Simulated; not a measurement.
GaAs:

```xyz
2
Lattice="-2.4781 2.6317 1.4848 2.4781 -2.6317 1.4848 2.4781 2.6317 -1.4848" Properties=species:S:1:pos:R:3 pbc="T T T"
As    0.0000    0.0000    2.8284
Ga    0.0000    2.6317    0.3031
```

Measurements of this composition are mostly on another form, of space group No. 216.

| Property | Result |
| --- | --- |
| Program | unnamed code |
| Task | relaxation of cell and atoms |
| Functional | HSE06 |
| Potentials or basis | built-in PAW |
| Cutoff | 420 eV (not typed: the program's choice for these potentials) |
| k mesh | 5 × 5 × 5 |
| Occupations | fermi-dirac, width 0.05 eV |
| Spin | no spin polarisation |

At the start: volume 19.37 Å³/atom.

How do energy, volume and symmetry change on relaxing?

It ends after 11 steps and the volume is 18.81 Å³/atom (-2.9 %); space group Immm (No. 71, to 0.05 Å).

Step by step:
```tsv
step	energy change (eV)	largest force (eV/Å)	volume (Å³)
1	0.0000	0.0252	38.73
2	-0.1176	0.0702	37.12
3	-0.1306	0.1617	36.90
4	-0.1634	0.1849	37.19
5	-0.1897	0.0450	37.29
6	-0.1905	0.0025	37.57
7	-0.1929	0.0002	37.75
8	-0.1931	0.0002	37.64
9	-0.1926	0.0002	37.64
10	-0.1926	0.0001	37.62
11	-0.1926	0.0001	37.62
```

Final structure:
```
As Ga
1.0
    -2.15884    2.69628    1.61595
     2.15884   -2.69628    1.61595
     2.15884    2.69628   -1.61595
As Ga
1 1
Direct
  0.02721 0.02721 0.00000
  0.52726 0.02726 0.50000
```

Caveat: the k mesh is coarse (spacing up to 0.49 Å⁻¹), so the values aren't converged, least of all with exact exchange; the plane-wave basis is chosen anew once the cell has moved, so the energies of steps on either side of that aren't comparable; the PAW data sets come from PBE, with cores solved anew for the run's functional, which leaves a small shift of forces and pressure.

Timing: the HSE06 cell relaxation behind this (2 atoms in its input) took 2 min (wall time) on one NVIDIA H100 GPU, with 2 threads of AMD EPYC 7R13 (Zen 3). The host was shared, and the program was a development build.
